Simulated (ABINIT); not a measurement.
Runs of ABINIT 10.8.3 (patched build) on TlBr. It takes space group Pm-3m (No. 221, cubic). Conventional cell: a = 3.980 Å, b = 3.980 Å, c = 3.980 Å, α = 90.00°, β = 90.00°, γ = 90.00°. Around Tl (site symmetry m-3m) lie 8 Br at 3.45 Å. Br (site symmetry m-3m) is surrounded by 8 Tl at 3.45 Å. 

```csv
task,level,potentials or basis,spin,cell,k mesh,cutoff (eV),fine-grid cutoff,mesh quality,gap on the mesh (eV),pressure (GPa)
band structure,SCAN,JTH PAW PBE v2.0,off,as given,7 × 7 × 7,707,1306.15 eV,not flagged,-,-0.5
band structure,r2SCAN,JTH PAW PBE v2.0,off,as given,7 × 7 × 7,707,1306.15 eV,not flagged,-,0.1
band structure,BP86,JTH PAW PBE v2.0,"SOC, no magnetisation",as given,7 × 7 × 7,599,1197.3 eV,not flagged,-,1.0
band structure,LDA-PZ,JTH PAW LDA v2.0,"SOC, no magnetisation",as given,7 × 7 × 7,463,925.187 eV,not flagged,(a),-
single point,PBE,JTH PAW PBE v2.0,off,as given,7 × 7 × 7,599,1197.3 eV,not flagged,2.30,1.2
single point,PBE,JTH PAW PBE v2.0,off,"atoms moved at random, drawn with an rms of 0.05 Å",7 × 7 × 7,599,1197.3 eV,not flagged,2.30,1.2
single point,r2SCAN,JTH PAW PBE v2.0,off,as given,3 × 3 × 3,707,1306.15 eV,coarse,4.04,(b)
```

Alike in all rows: smearing fermi-dirac 0.05 eV.

Estimate the missing entries.

(a) 1.73; (b) 0.0.

Caveats: some runs use coarse meshes; the PAW data sets were made with another functional, which shifts forces and pressure a little (some runs); an odd mesh through Γ misses points on the zone boundary, where band edges often lie (some runs); spin-orbit coupling is left out, which as a rule narrows the gap of such compounds by several tenths of an eV (some runs); spin-orbit coupling is left out, which moves the levels of the heavy elements (some runs).

A k mesh can miss the band edges, and rows without SOC leave out spin-orbit coupling on Br, Tl.

Wall-clock times with 2 atoms in the input: r2SCAN single point, 22 s; PBE single point (2 runs), 22 s to 2.3 min each; SCAN band structure, 3.2 min; LDA-PZ band structure with spin-orbit coupling, 3.3 min; r2SCAN band structure, 3.4 min; BP86 band structure with spin-orbit coupling, 4.6 min. They ran on one thread of Arm Neoverse V1 or Arm Neoverse V2. Launch command: `abinit run.abi > log 2>&1`. This isn't a like-for-like benchmark. The hosts were shared, so the times are rough.
